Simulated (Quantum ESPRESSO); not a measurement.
# PdRh (R-3m) in Quantum ESPRESSO: reference runs

Reference runs on PdRh: the cell as given and a disturbed copy.

Everything below comes from runs of Quantum ESPRESSO 7.5. Logs are shortened: lines on timing, memory, paths and dates and some standing lists are left out, and cuts for length are marked.

## Step 1: The structure

Symmetry: R-3m, No. 166, trigonal system. The conventional cell has a = 2.758 Å, b = 2.758 Å, c = 13.486 Å, α = 90.00°, β = 90.00°, γ = 120.00°. Pd (site symmetry -3m) has 6 Rh at 2.75 Å and 6 Pd at 2.76 Å as nearest neighbours. Rh (site symmetry -3m) has 6 Pd at 2.75 Å and 6 Rh at 2.76 Å as nearest neighbours.

The cell comes from a database or a generator and needn't be the stable form of this composition.

## Step 2: Single point, PBEsol

pw.in

```
&CONTROL
  calculation = 'scf'
  prefix = 'pwscf'
  outdir = './tmp'
  pseudo_dir = './pseudo'
  tprnfor = .true.
  tstress = .true.
  disk_io = 'low'
/
&SYSTEM
  ibrav = 0
  celldm(1) = 8
  nat = 2
  ntyp = 2
  ecutwfc = 45
  ecutrho = 360
  nbnd = 23
  occupations = 'smearing'
  smearing = 'fd'
  degauss = 0.00367493
/
&ELECTRONS
  conv_thr = 4d-10
  electron_maxstep = 120
  mixing_beta = 0.5
/
ATOMIC_SPECIES
Pd   106.4200 pd_pbesol_v1.4.uspp.F.UPF
Rh   102.9055 rh_pbesol_v1.4.uspp.F.UPF
CELL_PARAMETERS alat
  0.3257923207205   0.1880962840740   1.0618479873758
 -0.3257923207205   0.1880962840740   1.0618479873758
  0.0000000000000  -0.3761925681480   1.0618479873758
ATOMIC_POSITIONS crystal
Pd     0.0000000000    0.0000000000    0.0000000000
Rh     0.5000000000    0.5000000000    0.5000000000
K_POINTS automatic
11 11 11 0 0 0
```

pp_density.in

```
&INPUTPP
  prefix = 'pwscf'
  outdir = './tmp'
  filplot = 'density.dat'
  plot_num = 0
/
&PLOT
  nfile = 1
  filepp(1) = 'density.dat'
  iflag = 3
  output_format = 6
  fileout = 'density.cube'
/
```

pp_potential.in

```
&INPUTPP
  prefix = 'pwscf'
  outdir = './tmp'
  filplot = 'potential.dat'
  plot_num = 11
/
&PLOT
  nfile = 1
  filepp(1) = 'potential.dat'
  iflag = 3
  output_format = 6
  fileout = 'potential.cube'
/
```

Potentials or basis: GBRV 1.5 PBEsol.

Command:

```sh
OMP_NUM_THREADS=1 mpirun -n 2 pw.x -nk 2 -in pw.in > pw.out
OMP_NUM_THREADS=1 mpirun -n 1 pp.x -in pp_density.in > pp_density.out
OMP_NUM_THREADS=1 mpirun -n 1 pp.x -in pp_potential.in > pp_potential.out
```

pw.out:

```text
This program is part of the open-source Quantum ESPRESSO suite
     for quantum simulation of materials; please cite
         "P. Giannozzi et al., J. Phys.:Condens. Matter 21 395502 (2009);
         "P. Giannozzi et al., J. Phys.:Condens. Matter 29 465901 (2017);
         "P. Giannozzi et al., J. Chem. Phys. 152 154105 (2020);
     in publications or presentations arising from this work. More details at

     Message from routine setup:
     using ibrav=0 with symmetry is DISCOURAGED, use correct ibrav instead

     K-points division:     npool     =       2
     Subspace diagonalization in iterative solution of the eigenvalue problem:
     a serial algorithm will be used

     G-vector sticks info
     --------------------
     sticks:   dense  smooth     PW     G-vecs:    dense   smooth      PW
     Sum        1291     647    227                23121     8107    1731

     Using Slab Decomposition

     bravais-lattice index     =            0
     lattice parameter (alat)  =       8.0000  a.u.
     unit-cell volume          =     199.8962 (a.u.)^3
     number of atoms/cell      =            2
     number of atomic types    =            2
     number of electrons       =        31.00
     number of Kohn-Sham states=           23
     kinetic-energy cutoff     =      45.0000  Ry
     charge density cutoff     =     360.0000  Ry
     scf convergence threshold =      4.0E-10
     mixing beta               =       0.5000
     number of iterations used =            8  plain     mixing
     Exchange-correlation= SLA  PW   PSX  PSC
                           (   1   4  10   8   0   0   0)

     celldm(1)=   8.000000  celldm(2)=   0.000000  celldm(3)=   0.000000
     celldm(4)=   0.000000  celldm(5)=   0.000000  celldm(6)=   0.000000

     crystal axes: (cart. coord. in units of alat)
               a(1) = (   0.325792   0.188096   1.061848 )
               a(2) = (  -0.325792   0.188096   1.061848 )
               a(3) = (   0.000000  -0.376193   1.061848 )

     reciprocal axes: (cart. coord. in units 2 pi/alat)
               b(1) = (  1.534720  0.886071  0.313918 )
               b(2) = ( -1.534720  0.886071  0.313918 )
               b(3) = (  0.000000 -1.772142  0.313918 )

     PseudoPot. # 1 for Pd read from file:
     pd_pbesol_v1.4.uspp.F.UPF
     Pseudo is Ultrasoft + core correction, Zval = 16.0
     Generated by new atomic code, or converted to UPF format
     Using radial grid of  887 points,  6 beta functions with:
                l(1) =   0
                l(2) =   0
                l(3) =   1
                l(4) =   1
                l(5) =   2
                l(6) =   2
     Q(r) pseudized with  8 coefficients,  rinner =    1.130   1.130   1.130
                                                       1.130   1.130

     PseudoPot. # 2 for Rh read from file:
     rh_pbesol_v1.4.uspp.F.UPF
     Pseudo is Ultrasoft + core correction, Zval = 15.0
     Generated by new atomic code, or converted to UPF format
     Using radial grid of  969 points,  7 beta functions with:
                l(1) =   0
                l(2) =   0
                l(3) =   1
                l(4) =   1
                l(5) =   2
                l(6) =   2
                l(7) =   2
     Q(r) pseudized with  8 coefficients,  rinner =    1.200   1.200   1.200
                                                       1.200   1.200

     atomic species   valence    mass     pseudopotential
     Pd               16.00   106.42000     Pd( 1.00)
     Rh               15.00   102.90550     Rh( 1.00)

     12 Sym. Ops., with inversion, found

   Cartesian axes

     site n.     atom                  positions (alat units)
         1        Pd     tau(   1) = (   0.0000000   0.0000000   0.0000000  )
         2        Rh     tau(   2) = (   0.0000000   0.0000000   1.5927720  )

     number of k points=   146  Fermi-Dirac smearing, width (Ry)=  0.0037

     Number of k-points >= 100: set verbosity='high' to print them.

     Dense  grid:    23121 G-vectors     FFT dimensions: (  60,  60,  60)

     Smooth grid:     8107 G-vectors     FFT dimensions: (  40,  40,  40)

     Initial potential from superposition of free atoms

     starting charge      29.9999, renormalised to      31.0000

     negative rho (up, down):  1.309E-01 0.000E+00
     Starting wfcs are   24 randomized atomic wfcs

     Self-consistent Calculation

     iteration #  1     ecut=    45.00 Ry     beta= 0.50
     Davidson diagonalization with overlap
     ethr =  1.00E-02,  avg # of iterations =  4.9

     negative rho (up, down):  1.282E-01 0.000E+00

     total energy              =    -366.99676876 Ry
     estimated scf accuracy    <       5.30440030 Ry

     iteration #  2     ecut=    45.00 Ry     beta= 0.50
     Davidson diagonalization with overlap
     ethr =  1.00E-02,  avg # of iterations =  2.3

     negative rho (up, down):  1.335E-01 0.000E+00

     total energy              =    -367.93160761 Ry
     estimated scf accuracy    <      19.10649826 Ry

     iteration #  3     ecut=    45.00 Ry     beta= 0.50
     Davidson diagonalization with overlap
     ethr =  1.00E-02,  avg # of iterations =  2.0

     negative rho (up, down):  1.332E-01 0.000E+00

     total energy              =    -369.71689445 Ry
     estimated scf accuracy    <       0.69272377 Ry

     iteration #  4     ecut=    45.00 Ry     beta= 0.50
     Davidson diagonalization with overlap
     ethr =  2.23E-03,  avg # of iterations =  1.2

     negative rho (up, down):  1.332E-01 0.000E+00

     total energy              =    -369.78040011 Ry
     estimated scf accuracy    <       0.02964334 Ry

     iteration #  5     ecut=    45.00 Ry     beta= 0.50
     Davidson diagonalization with overlap
     ethr =  9.56E-05,  avg # of iterations =  3.4

     negative rho (up, down):  1.333E-01 0.000E+00

     total energy              =    -369.78095841 Ry
     estimated scf accuracy    <       0.01234455 Ry

     iteration #  6     ecut=    45.00 Ry     beta= 0.50
     Davidson diagonalization with overlap
     ethr =  3.98E-05,  avg # of iterations =  1.5

     negative rho (up, down):  1.333E-01 0.000E+00

     total energy              =    -369.78298259 Ry
     estimated scf accuracy    <       0.03131499 Ry

     iteration #  7     ecut=    45.00 Ry     beta= 0.50
     Davidson diagonalization with overlap
     ethr =  3.98E-05,  avg # of iterations =  1.1

     negative rho (up, down):  1.333E-01 0.000E+00

     total energy              =    -369.78444870 Ry
     estimated scf accuracy    <       0.00096416 Ry

     iteration #  8     ecut=    45.00 Ry     beta= 0.50
     Davidson diagonalization with overlap
     ethr =  3.11E-06,  avg # of iterations =  2.0

     negative rho (up, down):  1.333E-01 0.000E+00

     total energy              =    -369.78448277 Ry
     estimated scf accuracy    <       0.00005335 Ry

     iteration #  9     ecut=    45.00 Ry     beta= 0.50
     Davidson diagonalization with overlap
     ethr =  1.72E-07,  avg # of iterations =  1.0

     negative rho (up, down):  1.333E-01 0.000E+00

     total energy              =    -369.78448625 Ry
     estimated scf accuracy    <       0.00000030 Ry

     iteration # 10     ecut=    45.00 Ry     beta= 0.50
     Davidson diagonalization with overlap
     ethr =  9.64E-10,  avg # of iterations =  2.5

     negative rho (up, down):  1.333E-01 0.000E+00

     total energy              =    -369.78448631 Ry
     estimated scf accuracy    <       0.00000005 Ry

     iteration # 11     ecut=    45.00 Ry     beta= 0.50
     Davidson diagonalization with overlap
     ethr =  1.48E-10,  avg # of iterations =  1.3

     negative rho (up, down):  1.333E-01 0.000E+00

     total energy              =    -369.78448631 Ry
     estimated scf accuracy    <          1.5E-09 Ry

     iteration # 12     ecut=    45.00 Ry     beta= 0.50
     Davidson diagonalization with overlap
     ethr =  4.98E-12,  avg # of iterations =  2.2

     negative rho (up, down):  1.333E-01 0.000E+00

     total energy              =    -369.78448632 Ry
     estimated scf accuracy    <          1.4E-09 Ry

     iteration # 13     ecut=    45.00 Ry     beta= 0.50
     Davidson diagonalization with overlap
     ethr =  4.44E-12,  avg # of iterations =  1.0

     negative rho (up, down):  1.333E-01 0.000E+00

     End of self-consistent calculation

     Number of k-points >= 100: set verbosity='high' to print the bands.

     the Fermi energy is    18.9334 ev

!    total energy              =    -369.78448632 Ry
     estimated scf accuracy    <          4.2E-13 Ry
     smearing contrib. (-TS)   =      -0.00242662 Ry
     internal energy E=F+TS    =    -369.78205970 Ry

     The total energy is F=E-TS. E is the sum of the following terms:
     one-electron contribution =     -71.88223520 Ry
     hartree contribution      =      62.09798309 Ry
     xc contribution           =     -60.83050066 Ry
     ewald contribution        =    -299.16730693 Ry

     convergence has been achieved in  13 iterations

     negative rho (up, down):  1.333E-01 0.000E+00

     Forces acting on atoms (cartesian axes, Ry/au):

     atom    1 type  1   force =     0.00000000    0.00000000   -0.00000000
     atom    2 type  2   force =    -0.00000000   -0.00000000    0.00000000

     Total force =     0.000000     Total SCF correction =     0.000000

     Computing stress (Cartesian axis) and pressure

     negative rho (up, down):  1.333E-01 0.000E+00
          total   stress  (Ry/bohr**3)                   (kbar)     P=     -112.63
  -0.00078746   0.00000000   0.00000000         -115.84        0.00        0.00
  -0.00000000  -0.00078746  -0.00000000           -0.00     -115.84       -0.00
   0.00000000  -0.00000000  -0.00072204            0.00       -0.00     -106.22

=------------------------------------------------------------------------------=
   JOB DONE.
=------------------------------------------------------------------------------=
```

Run time: 81 s. Hardware: 2 MPI ranks of Arm Neoverse V1, shared host; peak memory 0.34 GiB.

Results:

- Free energy: -5031.1742 eV
- Pressure: -11.3 GPa
- Band gap on the k mesh: none (metal or under the smearing width)

## Step 3: Single point, PBEsol (atoms moved at random, drawn with an rms of 0.05 Å)

pw.in

```
&CONTROL
  calculation = 'scf'
  prefix = 'pwscf'
  outdir = './tmp'
  pseudo_dir = './pseudo'
  tprnfor = .true.
  tstress = .true.
  disk_io = 'nowf'
/
&SYSTEM
  ibrav = 0
  nat = 2
  ntyp = 2
  ecutwfc = 45
  ecutrho = 360
  nbnd = 23
  occupations = 'smearing'
  smearing = 'fd'
  degauss = 0.00367493
/
&ELECTRONS
  conv_thr = 4d-10
  electron_maxstep = 120
  mixing_beta = 0.5
/
ATOMIC_SPECIES
Pd   106.4200 pd_pbesol_v1.4.uspp.F.UPF
Rh   102.9055 rh_pbesol_v1.4.uspp.F.UPF
CELL_PARAMETERS angstrom
   1.3792149729    0.7962901359    4.4952460509
  -1.3792149729    0.7962901359    4.4952460509
   0.0000000000   -1.5925802718    4.4952460509
ATOMIC_POSITIONS crystal
Pd     0.0068370000   -0.0015940000   -0.0100570000
Rh     0.5187270000    0.4880090000    0.4952260000
K_POINTS automatic
11 11 11 0 0 0
```

Potentials or basis: GBRV 1.5 PBEsol.

Command:

```sh
OMP_NUM_THREADS=1 mpirun -n 2 pw.x -nk 2 -in pw.in > pw.out
```

pw.out:

```text
This program is part of the open-source Quantum ESPRESSO suite
     for quantum simulation of materials; please cite
         "P. Giannozzi et al., J. Phys.:Condens. Matter 21 395502 (2009);
         "P. Giannozzi et al., J. Phys.:Condens. Matter 29 465901 (2017);
         "P. Giannozzi et al., J. Chem. Phys. 152 154105 (2020);
     in publications or presentations arising from this work. More details at

     K-points division:     npool     =       2
     Subspace diagonalization in iterative solution of the eigenvalue problem:
     a serial algorithm will be used

     G-vector sticks info
     --------------------
     sticks:   dense  smooth     PW     G-vecs:    dense   smooth      PW
     Sum        1291     647    227                23121     8107    1731

     Using Slab Decomposition

[... 87 lines left out ...]
     Davidson diagonalization with overlap
     ethr =  1.00E-02,  avg # of iterations =  4.6

     negative rho (up, down):  1.281E-01 0.000E+00
[... 94 lines left out ...]
     iteration # 12     ecut=    45.00 Ry     beta= 0.50
     Davidson diagonalization with overlap
     ethr =  5.01E-11,  avg # of iterations =  1.0

     negative rho (up, down):  1.334E-01 0.000E+00

     End of self-consistent calculation

     Number of k-points >= 100: set verbosity='high' to print the bands.

     the Fermi energy is    18.9347 ev

!    total energy              =    -369.78407800 Ry
     estimated scf accuracy    <          1.3E-10 Ry
     smearing contrib. (-TS)   =      -0.00242365 Ry
     internal energy E=F+TS    =    -369.78165435 Ry

     The total energy is F=E-TS. E is the sum of the following terms:
     one-electron contribution =     -71.97489359 Ry
     hartree contribution      =      62.14397668 Ry
     xc contribution           =     -60.83129365 Ry
     ewald contribution        =    -299.11944379 Ry

     convergence has been achieved in  12 iterations

     negative rho (up, down):  1.334E-01 0.000E+00

     Forces acting on atoms (cartesian axes, Ry/au):

     atom    1 type  1   force =     0.00339316   -0.00080764    0.01060187
     atom    2 type  2   force =    -0.00339316    0.00080764   -0.01060187

     Total force =     0.015784     Total SCF correction =     0.000008

     Computing stress (Cartesian axis) and pressure

     negative rho (up, down):  1.334E-01 0.000E+00
          total   stress  (Ry/bohr**3)                   (kbar)     P=     -111.28
  -0.00078007  -0.00000361   0.00000711         -114.75       -0.53        1.05
  -0.00000361  -0.00078221  -0.00000338           -0.53     -115.07       -0.50
   0.00000711  -0.00000338  -0.00070714            1.05       -0.50     -104.02

=------------------------------------------------------------------------------=
   JOB DONE.
=------------------------------------------------------------------------------=
```

It took 5.2 min on 2 MPI ranks of Arm Neoverse V1, shared host; peak memory 0.52 GiB.

Results:

- Free energy: -5031.1687 eV
- Pressure: -11.1 GPa
- Largest force: 0.287 eV/Å
- Band gap on the k mesh: none (metal or under the smearing width)

Forces in eV/Å, atoms in the order of the input:
```
Pd   0.087 -0.021  0.273
Rh  -0.087  0.021 -0.273
```

Stress tensor (GPa, compression positive):
```
-11.48  -0.05   0.10
 -0.05 -11.51  -0.05
  0.10  -0.05 -10.40
```
